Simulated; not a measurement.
The system is Nb3Au.

```
Au Nb
1.0
     5.21500    0.00000    0.00000
     0.00000    5.21500    0.00000
     0.00000    0.00000    5.21500
Au Nb
2 6
Direct
  0.50000 0.50000 0.50000
  0.00000 0.00000 0.00000
  0.00000 0.50000 0.25000
  0.00000 0.50000 0.75000
  0.50000 0.25000 0.00000
  0.75000 0.00000 0.50000
  0.50000 0.75000 0.00000
  0.25000 0.00000 0.50000
```

| Quantity | Value |
| --- | --- |
| Program | unnamed code |
| Task | single point |
| Functional | PBEsol |
| Potentials or basis | built-in PAW |
| Cutoff | 420 eV (not typed: the program's choice for these potentials) |
| k mesh | 5 × 5 × 5 |
| Occupations | fermi-dirac, width 0.05 eV |
| Spin | no spin polarisation |

On this cell: pressure -4.0 GPa; largest force zero by symmetry; band gap on the k mesh none (metal or under the smearing width).

The same run follows on a disturbed copy (atoms moved at random, drawn with an rms of 0.05 Å):

```
Au Nb
1.0
     5.21500    0.00000    0.00000
     0.00000    5.21500    0.00000
     0.00000    0.00000    5.21500
Au Nb
2 6
Direct
  0.49465 0.50225 0.49394
  0.99785 0.00243 0.99379
  0.00169 0.50504 0.24060
  0.00734 0.49176 0.74278
  0.50343 0.24737 0.01591
  0.74076 0.00427 0.50261
  0.49987 0.75484 0.00398
  0.24776 0.99606 0.49584
```

Problem. What does the disturbed cell give?

Solution. The energy (extrapolated to zero smearing) moves by +8.3 meV/atom; pressure -3.7 GPa; largest force 0.590 eV/Å; band gap on the k mesh none (metal or under the smearing width).

Forces in eV/Å, atoms in the order of the input:
```
Au   0.324 -0.056  0.490
Au   0.082 -0.139  0.112
Nb  -0.213  0.006  0.180
Nb  -0.260  0.181  0.087
Nb  -0.178  0.276 -0.456
Nb   0.405 -0.105 -0.072
Nb   0.042 -0.317 -0.367
Nb  -0.202  0.154  0.025
```

Stress tensor (GPa, compression positive):
```
-3.73 -0.45 -0.02
-0.45 -3.35 -0.03
-0.02 -0.03 -4.01
```

Caveats: the PAW data sets come from PBE, with cores solved anew for the run's functional, which leaves a small shift of forces and pressure.

Of two timed runs behind this (PBEsol single point; inputs of 8 atoms), the shorter took 2.2 s of wall time and the longer 21 s, on 4 threads of Arm Neoverse V1. Launch command: `dft run input.yaml --threads 4 --pin off --max-ram 11264MiB --backend cpu --events-out ev --progress --plain --runs-dir out`. The hosts were shared, and the program was a development build.
